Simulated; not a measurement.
**A sublattice moved along a line in BaF2**

Level of theory: DFT PBE, scalar-relativistic, plane waves, PAW. Cutoff 420 eV, Γ-centred 6×6×6 k-points, Gaussian smearing of 0.05 eV. Spin–orbit coupling is left out, which matters for the heavy elements here. No spin polarisation. Energies are free energies at this smearing, counted from the undisturbed cell; pressure is positive in compression.

The starting cell (as given, not relaxed at this level; it stands at 1.3 GPa):

```xyz
3
Lattice="0.0000 3.1000 3.1000 3.1000 0.0000 3.1000 3.1000 3.1000 0.0000" Properties=species:S:1:pos:R:3 pbc="T T T"
Ba    0.0000    0.0000    0.0000
F     1.5500    1.5500    1.5500
F     4.6501    4.6501    4.6501
```

Every Ba atom is moved by x along the Cartesian unit vector (0.707, -0.707, 0.000); the cell and all other atoms stay fixed.

```
  x (Å)  ΔE (meV/cell) force along x on the moved atoms (eV/Å) pressure (GPa) gap on the mesh (eV)
-0.1000           16.9                                     0.34             1.5                  6.85
-0.0500            4.2                                     0.17             1.3                  6.85
 0.0000            0.0                                     0.00             1.3                  6.85
 0.0125            0.3                                    -0.04             1.3                  6.85
 0.0250            1.0                                    -0.08             1.3                  6.85
 0.0375            2.4                                    -0.13             1.3                  6.85
 0.0625            6.6                                    -0.21             1.4                  6.85
 0.0750            9.5                                    -0.25             1.4                  6.85
 0.0875           12.9                                    -0.30             1.4                  6.85
```

By symmetry 0.1000 repeats -0.1000, -0.0750 repeats 0.0750, 0.0500 repeats -0.0500, -0.0250 repeats 0.0250 in energy, with the opposite slope along the path.

Timing: 9 of the runs behind this (PBE single point; inputs of 3 atoms) took 1.3 to 6.7 s of wall time each (median 4.9 s), on one thread of Arm Neoverse V1. Launch command: `dft run input.yaml --threads 1 --pin off --max-ram 2560MiB --backend cpu --events-out ev --progress --plain --runs-dir out`. The hosts were shared, so the times are rough. The program was a development build.
